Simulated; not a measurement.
Tb: equation of state with PBEsol

The system is Tb.

```
CELL_PARAMETERS angstrom
3.60100 0.00000 0.00000
-1.80050 3.11856 0.00000
0.00000 0.00000 5.69360
ATOMIC_POSITIONS crystal
Tb 0.66667 0.33333 0.75000
Tb 0.33333 0.66667 0.25000
```

```
Program             : unnamed code
Task                : equation of state
Functional          : PBEsol
Potentials or basis : all-electron LAPW, scalar-relativistic
Basis error allowed : 0.0005 eV/atom
k mesh              : 9 × 9 × 5
Occupations         : fermi-dirac, width 0.05 eV
Spin                : collinear spin, ferromagnetic start
Starting moments    : [6.0, 6.0] μB
```

The equilibrium volume is 29.10 Å³/atom (rough: see the caveat). The bulk modulus at fixed shape and positions is 33 GPa (rough).

Energy against volume, from the lowest point:
```
volume (Å³/atom)  energy (meV/atom)
          30.051               0.00
          30.691               5.07
          31.330              12.28
          31.969              21.42
          32.609              32.25
          33.248              44.60
          33.888              58.31
```

All runs of the series together: 2.9 min on 2 threads of Intel(R) Xeon(R) 6975P-C (Granite Rapids), with other jobs on the host.

Caveat: the minimum lies near or beyond the end of the volumes run; the cell was scaled at fixed shape and fractional positions, which overstates the stiffness of a crystal with free parameters, most of all of layers and chains. The state reached can hang on the start; a lower one may exist.
